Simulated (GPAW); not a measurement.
Crystal: TiPbO3.

```xyz
5
Lattice="3.8796 0.0000 0.0000 0.0000 3.8796 0.0000 0.0000 0.0000 4.2859" Properties=species:S:1:pos:R:3 pbc="T T T"
Pb    0.0000    0.0000    0.5297
Ti    1.9398    1.9398    2.4966
O     1.9398    1.9398    4.2678
O     1.9398    0.0000    2.1179
O     0.0000    1.9398    2.1179
```

The cell is a database's computed one.

Program: GPAW 26.7.0. Alike in all runs: cell as given; cutoff (eV) 800; smearing fermi-dirac 0.05 eV.

Problem. Order these runs on this cell by their band gap on the k mesh, lowest first.
A. level RPBE; potentials or basis PAW data sets generated in the run's folder for this functional, pw; spin collinear, random start; k mesh 6 × 6 × 6
B. level RPBE+D3(BJ)+U; potentials or basis PAW data sets generated in the run's folder for this functional, pw; spin off; U Ti d U = 5 eV; k mesh 7 × 7 × 6; U projector left unscaled no
C. level RPBE+U; potentials or basis the program's PAW data sets (release 1.2.1) made for this functional, pw; spin SOC, no magnetisation; U Ti d U = 3 eV; k mesh 6 × 6 × 5; U projector left unscaled no; band path GXMGZRAZ,XR,MA; band points 60; spin axis theta (degrees) 0; spin axis phi (degrees) 0

Solution. A (1.77 eV), C (2.33 eV), B (2.87 eV).

Caveats: spin-orbit coupling is left out, which as a rule narrows the gap of such compounds by several tenths of an eV (some runs); spin-orbit coupling was added after a scalar SCF, so levels and gaps hold it while energy, forces, pressure and moments don't (some runs); this program's spin-orbit splittings come out too wide for heavy elements (some runs); an odd mesh through Γ misses points on the zone boundary, where band edges often lie (some runs); forces of over 1 eV/Å show positions far from the minimum, so gaps and moduli don't describe the material at rest (some runs).

A k mesh can miss the band edges, odd and even meshes differently.

Timing: 3 timed runs behind this (inputs of 5 atoms) took 2 to 4.4 min of wall time each, on one thread of Arm Neoverse V1. Of these: RPBE+D3(BJ)+U single point, 2 min; RPBE+U band structure, 3.4 min. The times give a sense of scale, and aren't a controlled comparison. The hosts were shared with other jobs, which can slow a run.
